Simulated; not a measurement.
Relaxing VPt2

These are results of DFT PBE, scalar-relativistic, plane waves, PAW, not measurements. Run with 420 eV cutoff, 14×10×4 k-mesh, Gaussian smearing of 0.10 eV, no spin polarisation.

What was changed: biaxial strain in the a-b plane, c and atoms relaxed: -2.0 %.

Spin–orbit coupling is left out, which can shift energies with elements as heavy as these.

Input:

```yaml
crystal:
  lattice:
    - [2.6872354261, 0.0, 0.0]
    - [0.0, 3.7465933146, 0.0]
    - [0.0, 0.0, 8.5183153856]
  atoms:
    - { symbol: V, position: [0.0, 0.0, 0.0] }
    - { symbol: V, position: [0.5, 0.5, 0.5] }
    - { symbol: Pt, position: [0.5, 0.5, 0.8395912996] }
    - { symbol: Pt, position: [0.0, 0.0, 0.6604087004] }
    - { symbol: Pt, position: [0.0, 0.0, 0.3395912996] }
    - { symbol: Pt, position: [0.5, 0.5, 0.1604087004] }
basis:
  ecutwfc: 420
kpoints:
  mp_grid: { grid: [14, 10, 4] }
hamiltonian:
  xc: pbe
scf:
  occupations: { method: gaussian, width: 0.1 }
output:
  forces: true
  stress: true
  eigenvalues: true
relax:
  adjacent_minimum: "off"
  f_tol: 0.008
  max_steps: 40
  cell: { stress_tol: 0.05, fix: [a, b, gamma] }
```

F is the free energy. Steps run on the plane waves of an earlier cell, but the last one, and at times one on the way, on a freshly chosen basis, so a repeated geometry can differ a little in energy. The held parts of the cell keep their stress, so P needn't end at zero.

Steps:

```
step F − F(1) (eV) largest force component (eV/Å) V (Å³/atom) P (GPa)
   1         0.0000                           0.321       14.294     7.98
   2        -0.0079                           0.225       14.458     5.48
   3        -0.0138                           0.004       14.408     6.11
   4        -0.0138                           0.002       14.399     6.27
   5        -0.0138                           0.000       14.401     6.23
   6        -0.0142                           0.000       14.401     6.23
```

Relaxed structure:

```xyz
6
Lattice="2.6872 0.0000 0.0000 0.0000 3.7466 0.0000 0.0000 0.0000 8.5824" Properties=species:S:1:pos:R:3 pbc="T T T"
V     0.0000    0.0000    0.0000
V     1.3436    1.8733    4.2912
Pt    1.3436    1.8733    7.2235
Pt    0.0000    0.0000    5.6500
Pt    0.0000    0.0000    2.9323
Pt    1.3436    1.8733    1.3588
```

The structure is orthorhombic, space group Immm (No. 71). The conventional cell has a = 2.687 Å, b = 3.747 Å, c = 8.582 Å, α = 90.00°, β = 90.00°, γ = 90.00°. V (site symmetry mmm) has 10 Pt at 2.68 to 2.93 Å and 2 V at 2.69 Å as nearest neighbours. Pt (site symmetry mm2) has 5 V at 2.68 to 2.93 Å and 7 Pt at 2.69 to 2.79 Å as nearest neighbours.

The run converged. The run took about 120 core-seconds.